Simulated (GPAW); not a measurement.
# Ti (P6_3/mmc) in GPAW: further runs, part 2 of 2

GPAW 26.7.0.

**4. Relaxation of cell and atoms, PBEsol+D3(BJ)**

Contents of run.py:

```python
from ase import Atoms
from ase.calculators.mixing import SumCalculator
from ase.filters import FrechetCellFilter
from ase.io import write
from ase.optimize import BFGS
from dftd3.ase import DFTD3
from gpaw import GPAW, PW, setup_paths

setup_paths.insert(0, '.')

atoms = Atoms(['Ti', 'Ti'],
              cell=[[2.95, 0.0, 0.0],
                    [-1.475, 2.5547749412, 0.0],
                    [0.0, 0.0, 4.68]],
              scaled_positions=[[0.6666666667, 0.3333333333, 0.75],
                                [0.3333333333, 0.6666666667, 0.25]],
              pbc=True)

calc = GPAW(mode=PW(600),
            xc='PBEsol',
            kpts={'size': (9, 9, 5), 'gamma': True},
            occupations={'name': 'fermi-dirac', 'width': 0.05},
            nbands=24,
            convergence={'density': 1e-05, 'forces': 0.0001},
            maxiter=150,
            txt='gpaw.txt')
atoms.calc = SumCalculator([calc, DFTD3(method='pbesol', damping='d3bj')])
opt = BFGS(FrechetCellFilter(atoms), trajectory='relax.traj', logfile='-')
done = opt.run(fmax=0.02, steps=60)
calc.write('gs.gpw')
write('result.traj', atoms)
print('Converged:', done)
print('Cell:', atoms.cell.cellpar().round(4))
print('Volume:', round(atoms.get_volume(), 4))
print(atoms.get_scaled_positions().round(5))
```

Potentials or basis: PAW data sets generated in the run's folder for this functional, pw.

Started as:

```sh
$ gpaw-setup -f PBEsol Ti
$ OMP_NUM_THREADS=1 python run.py
```

gpaw.txt:

```text
__  _  _
 | _ |_)|_||  |
 |__||  | ||/\| - 26.7.0

Input parameters:
  mode=PW(ecut=600.0),
  convergence={'density': 1e-05, 'forces': 0.0001},
  kpts=MonkhorstPack(size=(9, 9, 5), gamma=True),
  maxiter=150,
  nbands=24,
  occupations=Occupations(name='fermi-dirac', width=0.05),
  xc=XC(name='PBEsol')

Diagonalizing LCAO Hamiltonian
Converting LCAO to pw mode

          Ti

        Ti

Atoms  # Å, Bohr magnetons
|   | symbol |         x |        y |        z |    initial magnetic moments |
|---|--------|-----------|----------|----------|-----------------------------|
| 0 |     Ti |  1.475000 | 0.851592 | 3.510000 | ( 0.0000,  0.0000,  0.0000) |
| 1 |     Ti | -0.000000 | 1.703183 | 1.170000 | ( 0.0000,  0.0000,  0.0000) |

Unit cell  # Å
| periodic |         x |        y |        z |  lengths |     angles |
[... 589 lines left out ...]
  Entropy:          -0.013600
  Spinorbit:         0.000000
  ----------------------------
  Free energy:     -14.302173
  Extrapolated:    -14.295372
[... 50 lines left out ...]
Atoms  # Å, Bohr magnetons
|   | symbol |         x |        y |        z |    initial magnetic moments |
|---|--------|-----------|----------|----------|-----------------------------|
| 0 |     Ti |  1.424250 | 0.822291 | 3.382217 | ( 0.0000,  0.0000,  0.0000) |
| 1 |     Ti | -0.000000 | 1.644582 | 1.127402 | ( 0.0000,  0.0000,  0.0000) |

Unit cell  # Å
| periodic |         x |         y |         z |  lengths |     angles |
|----------|-----------|-----------|-----------|----------|------------|
|      yes |  2.848500 |  0.000000 | -0.000000 | 2.848500 |  90.000000 |
|      yes | -1.424250 |  2.466873 | -0.000000 | 2.848500 |  90.000000 |
|      yes | -0.000000 | -0.000000 |  4.509618 | 4.509618 | 120.000000 |

Number of symmetries: 12
Symmetry operations  # r_c * U_cc + t_c -> r_c
|    | kind |            matrix            |
|----|------|------------------------------|
|  0 |  σ   |  1, 1, 0,  0,-1, 0,  0, 0, 1 |
|  1 |  S6  |  1, 1, 0, -1, 0, 0,  0, 0,-1 |
|  2 |  E   |  1, 0, 0,  0, 1, 0,  0, 0, 1 |
|  3 |  C2  |  1, 0, 0, -1,-1, 0,  0, 0,-1 |
|  4 |  C2  |  0, 1, 0,  1, 0, 0,  0, 0,-1 |
|  5 |  C3  |  0, 1, 0, -1,-1, 0,  0, 0, 1 |
|  6 |  S6  |  0,-1, 0,  1, 1, 0,  0, 0,-1 |
|  7 |  σ   |  0,-1, 0, -1, 0, 0,  0, 0, 1 |
|  8 |  σ   | -1, 0, 0,  1, 1, 0,  0, 0, 1 |
[... 177 lines left out ...]
Forces  # eV/Ang
|        x |        y |        z |
|----------|----------|----------|
|  0.00000 |  0.00000 | -0.00002 |  # Ti   0
| -0.00000 | -0.00000 |  0.00002 |  # Ti   1

# Writing to gs.gpw (mode='')
```

stdout:

```text
Step          Energy          fmax
BFGS:    0      -15.499942        1.351571
BFGS:    1      -15.558111        1.023690
BFGS:    2      -15.621141        0.127343
BFGS:    3      -15.623726        0.016072
Converged: True
Cell: [  2.8485   2.8485   4.5096  90.      90.     120.    ]
Volume: 31.6886
[[0.66667 0.33333 0.75   ]
 [0.33333 0.66667 0.25   ]]
```

Results:

- Free energy: -15.6305 eV
- Relaxed volume: 15.84 Å³/atom
- Relaxed cell: a = 2.848 Å, b = 2.848 Å, c = 4.510 Å, α = 90.00°, β = 90.00°, γ = 120.00°
- Space group after relaxing (to 0.05 Å): P6_3/mmc (No. 194)
- Energy gained by relaxing: 61.9 meV/atom
- Ionic steps: 4
- Pressure after relaxing: -0.1 GPa
- Band gap on the k mesh: none (metal or under the smearing width)
- Dispersion energy per atom: -0.658 eV

The path:
```
step  energy change (eV)  largest force (eV/Å)  pressure (GPa)  volume (Å³)
   1              0.0000                0.0000          -11.75        35.27
   2             -0.0582                0.0001           -9.17        34.31
   3             -0.1212                0.0000            1.02        31.43
   4             -0.1238                0.0000           -0.07        31.69
```

Final structure:
```cif
data_structure
_symmetry_space_group_name_H-M 'P 1'
_symmetry_Int_Tables_number 1
_cell_length_a 2.8485
_cell_length_b 2.8485
_cell_length_c 4.5096
_cell_angle_alpha 90.000
_cell_angle_beta 90.000
_cell_angle_gamma 120.000
_cell_volume 31.69
loop_
_atom_site_label
_atom_site_type_symbol
_atom_site_fract_x
_atom_site_fract_y
_atom_site_fract_z
_atom_site_occupancy
Ti1 Ti 0.66667 0.33333 0.75000 1
Ti2 Ti 0.33333 0.66667 0.25000 1
```

Levels at points of the mesh, in eV from the Fermi level:
| k point | band 10 | band 11 | band 12 | band 13 | band 14 | band 15 |
| --- | --- | --- | --- | --- | --- | --- |
| (0.00, 0.00, 0.00) | -2.94 | 0.81 | 0.81 | 0.95 | 1.03 | 1.38 |

Caveat: the real-space grid changes only in steps as the cell moves; pairwise dispersion overbinds metals, which lowers pressure and volume.

**5. Relaxation of cell and atoms, PBEsol+D3(BJ)+ATM**

run.py, as its differences from that of step 4:

```diff
@@ -26,3 +26,3 @@
             txt='gpaw.txt')
-atoms.calc = SumCalculator([calc, DFTD3(method='pbesol', damping='d3bj')])
+atoms.calc = SumCalculator([calc, DFTD3(damping='d3bj', params_tweaks=dict(method='pbesol', atm=True))])
 opt = BFGS(FrechetCellFilter(atoms), trajectory='relax.traj', logfile='-')
```

Potentials or basis: PAW data sets generated in the run's folder for this functional, pw.

Started as:

```sh
$ gpaw-setup -f PBEsol Ti
$ OMP_NUM_THREADS=1 python run.py
```

gpaw.txt:

```text
__  _  _
 | _ |_)|_||  |
 |__||  | ||/\| - 26.7.0

Input parameters:
  mode=PW(ecut=600.0),
  convergence={'density': 1e-05, 'forces': 0.0001},
  kpts=MonkhorstPack(size=(9, 9, 5), gamma=True),
  maxiter=150,
  nbands=24,
  occupations=Occupations(name='fermi-dirac', width=0.05),
  xc=XC(name='PBEsol')

Diagonalizing LCAO Hamiltonian
Converting LCAO to pw mode

          Ti

        Ti

Atoms  # Å, Bohr magnetons
|   | symbol |         x |        y |        z |    initial magnetic moments |
|---|--------|-----------|----------|----------|-----------------------------|
| 0 |     Ti |  1.475000 | 0.851592 | 3.510000 | ( 0.0000,  0.0000,  0.0000) |
| 1 |     Ti | -0.000000 | 1.703183 | 1.170000 | ( 0.0000,  0.0000,  0.0000) |

Unit cell  # Å
| periodic |         x |        y |        z |  lengths |     angles |
|----------|-----------|----------|----------|----------|------------|
|      yes |  2.950000 | 0.000000 | 0.000000 | 2.950000 |  90.000000 |
[... 572 lines left out ...]
|iter:   7| |  -14.312861c| -7.61c| -4.09 |      |
|iter:   8| |  -14.312861c| -7.83c| -4.92 |      |
|iter:   9| |  -14.312861c| -8.48c| -5.69c|      |
|iter:  10| |  -14.312861c| -8.93c| -6.01c|-3.70 |
|iter:  11| |  -14.312861c| -9.35c| -6.45c|-4.77c|

Converged in 11 steps
Energy contributions relative to reference atoms: (reference = -46395.495296)

Energy contributions:
  Kinetic:          16.166275
  Coulomb:         -14.114820
  Zero:              0.035863
  External:          0.000000
  Xc:              -16.393361
  Entropy:          -0.013635
  Spinorbit:         0.000000
  ----------------------------
  Free energy:     -14.319679
  Extrapolated:    -14.312861
[... 31 lines left out ...]
Stress tensor  # eV/Ang^3
|         x |         y |         z |
|-----------|-----------|-----------|
| -0.038151 |  0.000000 |  0.000000 |
|  0.000000 | -0.038151 |  0.000000 |
|  0.000000 |  0.000000 | -0.040033 |

Forces  # eV/Ang
|       x |        y |        z |
|---------|----------|----------|
| 0.00000 | -0.00000 | -0.00001 |  # Ti   0
| 0.00000 |  0.00000 |  0.00001 |  # Ti   1

Interpolating wave functions to new cell

          Ti
[... 199 lines left out ...]
Stress tensor  # eV/Ang^3
|         x |         y |         z |
|-----------|-----------|-----------|
| -0.032420 |  0.000000 |  0.000000 |
|  0.000000 | -0.032420 | -0.000000 |
|  0.000000 | -0.000000 | -0.033593 |

Forces  # eV/Ang
|        x |       y |        z |
|----------|---------|----------|
|  0.00000 | 0.00000 | -0.00002 |  # Ti   0
| -0.00000 | 0.00000 |  0.00002 |  # Ti   1

# Writing to gs.gpw (mode='')
```

stdout:

```text
Step          Energy          fmax
BFGS:    0      -15.394455        1.247726
BFGS:    1      -15.443136        0.941389
BFGS:    2      -15.494191        0.103783
BFGS:    3      -15.496167        0.011797
Converged: True
Cell: [  2.8578   2.8578   4.5237  90.      90.     120.    ]
Volume: 31.9952
[[0.66667 0.33333 0.75   ]
 [0.33333 0.66667 0.25   ]]
```

What came out:

| Item | Value |
| --- | --- |
| Free energy | -15.5030 eV |
| Relaxed volume | 16.00 Å³/atom |
| Relaxed cell | a = 2.858 Å, b = 2.858 Å, c = 4.524 Å, α = 90.00°, β = 90.00°, γ = 120.00° |
| Space group after relaxing (to 0.05 Å) | P6_3/mmc (No. 194) |
| Energy gained by relaxing | 50.9 meV/atom |
| Ionic steps | 4 |
| Pressure after relaxing | -0.1 GPa |
| Band gap on the k mesh | none (metal or under the smearing width) |
| Dispersion energy per atom | -0.587 eV |

Stress tensor (GPa, compression positive):
```
-0.12  0.00  0.00
 0.00 -0.12  0.00
 0.00  0.00  0.08
```

Step by step:
```tsv
step	energy change (eV)	largest force (eV/Å)	pressure (GPa)	volume (Å³)
1	0.0000	0.0000	-10.80	35.27
2	-0.0487	0.0001	-8.37	34.38
3	-0.0997	0.0000	0.84	31.78
4	-0.1017	0.0000	-0.05	32.00
```

Final structure:
```
Ti
1.0
     2.85778    0.00000    0.00000
    -1.42889    2.47491    0.00000
     0.00000    0.00000    4.52373
Ti
2
Direct
  0.66667 0.33333 0.75000
  0.33333 0.66667 0.25000
```

Levels at points of the mesh, in eV from the Fermi level:
```tsv
k point	band 8	band 9	band 10	band 11	band 12	band 13	band 14	band 15	band 16	band 17
(0.00, 0.00, 0.00)	-32.33	-6.37	-2.91	0.80	0.80	0.95	1.00	1.37	1.37	1.75
```

Caveat: the real-space grid changes only in steps as the cell moves; pairwise dispersion overbinds metals, which lowers pressure and volume.

**6. Relaxation of cell and atoms, PBEsol+D4**

run.py, as its differences from that of step 5:

```diff
@@ -5,3 +5,3 @@
 from ase.optimize import BFGS
-from dftd3.ase import DFTD3
+from dftd4.ase import DFTD4
 from gpaw import GPAW, PW, setup_paths
@@ -26,3 +26,3 @@
             txt='gpaw.txt')
-atoms.calc = SumCalculator([calc, DFTD3(damping='d3bj', params_tweaks=dict(method='pbesol', atm=True))])
+atoms.calc = SumCalculator([calc, DFTD4(method='pbesol')])
 opt = BFGS(FrechetCellFilter(atoms), trajectory='relax.traj', logfile='-')
```

Potentials or basis: PAW data sets generated in the run's folder for this functional, pw.

Started as:

```sh
$ gpaw-setup -f PBEsol Ti
$ OMP_NUM_THREADS=1 python run.py
```

The run converged. Its results:

| Quantity | Value |
| --- | --- |
| Free energy | -14.6013 eV |
| Relaxed volume | 16.50 Å³/atom |
| Relaxed cell | a = 2.888 Å, b = 2.888 Å, c = 4.570 Å, α = 90.00°, β = 90.00°, γ = 120.00° |
| Space group after relaxing (to 0.05 Å) | P6_3/mmc (No. 194) |
| Energy gained by relaxing | 21.4 meV/atom |
| Ionic steps | 4 |
| Pressure after relaxing | 0.0 GPa |
| Band gap on the k mesh | none (metal or under the smearing width) |
| Dispersion energy per atom | -0.123 eV |

The path:
```
step  energy change (eV)  largest force (eV/Å)  pressure (GPa)  volume (Å³)
   1              0.0000                0.0000           -7.33        35.27
   2             -0.0214                0.0000           -5.61        34.67
   3             -0.0422                0.0000            0.37        32.90
   4             -0.0429                0.0000           -0.01        33.00
```

Final structure:
```
Ti
1.0
     2.88775    0.00000    0.00000
    -1.44388    2.50087    0.00000
     0.00000    0.00000    4.56957
Ti
2
Direct
  0.66667 0.33333 0.75000
  0.33333 0.66667 0.25000
```

Levels at points of the mesh, in eV from the Fermi level:
```csv
k point,band 10,band 11,band 12,band 13,band 14,band 15
"(0.00, 0.00, 0.00)",-2.83,0.79,0.79,0.90,0.93,1.34
```

Caveat: the real-space grid changes only in steps as the cell moves; pairwise dispersion overbinds metals, which lowers pressure and volume.

**7. The runs side by side**

```tsv
level	gap on the mesh (eV)	pressure (GPa)	relaxed volume (Å³/atom)
PBEsol	none	0.0	16.65
PBEsol+D3	none	0.0	16.04
PBEsol+D3(BJ)	none	-0.1	15.84
PBEsol+D3(BJ)+ATM	none	-0.1	16.00
PBEsol+D4	none	0.0	16.50
```

Alike in all rows: task relaxation of cell and atoms; potentials or basis PAW data sets generated in the run's folder for this functional, pw; no spin polarisation; cell relaxed; k mesh 9 × 9 × 5; cutoff (eV) 600; smearing fermi-dirac 0.05 eV.

Caveats: the real-space grid changes only in steps as the cell moves; pairwise dispersion overbinds metals, which lowers pressure and volume (some runs).

Total energies depend on the potentials used, so only differences within one code and one set of settings carry meaning.
